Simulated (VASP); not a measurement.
Be3Ir:

```
Be Ir
1.0
     0.00000   -3.26322    0.00000
    -3.26322    0.00000    0.00000
     0.00000    0.00000   -7.25114
Be Ir
6 2
Cartesian
  -1.8769 -0.3267 -1.7291
  -3.0179 -1.3049 -5.5220
  -3.1232 -1.3458 -1.8039
  -1.7716 -0.2858 -5.4472
  -1.8181 -1.6821 -7.2055
  -3.0767 -3.2127 -3.6712
  -1.9359 -1.8230 -3.9580
  -2.9590 -3.0718 -6.9187
```

The cell comes from a database or a generator and needn't be the stable form of this composition.

The cell isn't the ideal one: a zone-boundary wave of random shape, sigma 0.25 Å.

| Quantity | Value |
| --- | --- |
| Program | VASP 6.6.1 |
| Task | relaxation of the atoms |
| Functional | PBEsol |
| Potentials or basis | VASP PAW PBE potentials, release 64 (Be, Ir) |
| Cutoff | 520 eV |
| k mesh | 8 × 8 × 4 |
| Occupations | methfessel-paxton, width 0.1 eV |
| Spin | no spin polarisation |

At the start: pressure 41.9 GPa; volume 9.65 Å³/atom.

Problem. Where does the relaxation end?

Solution. Over 15 steps the energy falls by 1198.5 meV/atom; space group I4/mmm (No. 139, to 0.05 Å).

Step by step:
| step | energy change (eV) | largest force (eV/Å) | pressure (GPa) |
| --- | --- | --- | --- |
| 1 | 0.0000 | 10.5828 | 41.86 |
| 2 | -8.4640 | 3.2311 | 4.79 |
| 3 | -8.6078 | 2.6839 | 2.57 |
| 4 | -8.6345 | 2.6550 | 2.78 |
| 5 | -9.4217 | 0.8266 | -1.48 |
| 6 | -9.4648 | 0.8759 | -1.68 |
| 7 | -9.5479 | 0.3322 | -2.07 |
| 8 | -9.5632 | 0.3648 | -2.12 |
| 9 | -9.5775 | 0.1455 | -2.19 |
| 10 | -9.5805 | 0.1745 | -2.21 |
| 11 | -9.5863 | 0.0778 | -2.25 |
| 12 | -9.5874 | 0.0899 | -2.25 |
| 13 | -9.5882 | 0.0238 | -2.26 |
| 14 | -9.5882 | 0.0210 | -2.26 |
| 15 | -9.5884 | 0.0130 | -2.26 |

Final structure:
```
Be Ir
1.0
     0.00000   -3.26322    0.00000
    -3.26322    0.00000    0.00000
     0.00000    0.00000   -7.25114
Be Ir
6 2
Direct
  0.00000 0.49966 0.25027
  0.50004 0.00045 0.75016
  0.49990 0.99978 0.25014
  0.00008 0.50020 0.75028
  0.49980 0.49996 0.99983
  0.00025 0.00004 0.49867
  0.50013 0.49988 0.50033
  0.99980 0.00003 0.00031
```

Caveat: the PAW data sets were made with another functional, which shifts forces and pressure a little.

The PBEsol relaxation behind this (8 atoms in its input) took 17 min (wall time) on one MPI rank of AMD EPYC 9R45 (Zen 5). Command: `mpirun -np 1 vasp_std > vasp.out`. The host was shared with other jobs, which can slow a run.
